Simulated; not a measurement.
Runs of the program on YbGe2Ru2. The structure is tetragonal, space group I4/mmm (No. 139). The conventional cell has a = 4.203 Å, b = 4.203 Å, c = 9.763 Å, α = 90.00°, β = 90.00°, γ = 90.00°. Yb (site symmetry 4/mmm) has 10 Ge at 3.21 to 3.66 Å and 8 Ru at 3.22 Å as nearest neighbours. Ru (site symmetry -4m2) is surrounded by 4 Ge at 2.43 Å. Ge (site symmetry 4mm) has 4 Ru at 2.43 Å and 1 Ge at 2.44 Å as nearest neighbours.

| task | spin | fixed moment (μB) | k mesh | points for each segment of the path | pressure (GPa) | moment (μB) | largest force (eV/Å) |
| --- | --- | --- | --- | --- | --- | --- | --- |
| single point | collinear, program default start | 0.0 | 8 × 8 × 8 | - | -0.4 | 0.00 | 0.80 |
| single point | collinear, ferromagnetic start | 4.5 | 8 × 8 × 8 | - | 5.6 | 4.50 | (a) |
| band structure | collinear, ferromagnetic start | - | 9 × 9 × 9 | 14 | -0.4 | 0.00 | 0.80 |
| single point | collinear, ferromagnetic start | 3.0 | 8 × 8 × 8 | - | 1.7 | 3.00 | 0.15 |
| single point | collinear, ferromagnetic start | 1.5 | 8 × 8 × 8 | - | 0.0 | 1.50 | 0.56 |
| single point | collinear, ferromagnetic start | 3.8 | 8 × 8 × 8 | - | 3.6 | 3.80 | 0.51 |
| single point | collinear, ferromagnetic start | 2.2 | 8 × 8 × 8 | - | (c) | 2.20 | (b) |
| single point | collinear, ferromagnetic start | 0.8 | 8 × 8 × 8 | - | -0.3 | 0.80 | 0.75 |
| single point | collinear, ferromagnetic start | 6.0 | 8 × 8 × 8 | - | 10.6 | 6.00 | 1.19 |

Alike in all rows: level PBEsol; potentials or basis built-in PAW; cell as given; cutoff (eV) 420; smearing fermi-dirac 0.05 eV.

**Question.** Estimate the missing entries.

**Answer.** (a) 0.74; (b) 0.24; (c) 0.5.

Caveats: the cell's inner coordinates are idealised or old, which leaves forces on the atoms; the PAW data sets come from PBE, with cores solved anew for the run's functional, which leaves a small shift of forces and pressure; the total moment is fixed, so each spin has its own Fermi level (some runs); the thresholds are loose for stress (some runs); the starting moments weren't kept (some runs).

Wall-clock times with 5 atoms in the input: PBEsol single point (8 runs), 22 to 45 s each; PBEsol band structure, 95 s. They ran on 2 threads of Arm Neoverse V1. Launch command: `dft run input.yaml --threads 2 --pin off --max-ram 5632MiB --backend cpu --events-out ev --progress --plain --runs-dir out`. The times give a sense of scale, and aren't a controlled comparison. The hosts were shared with other jobs. The program was a development build.
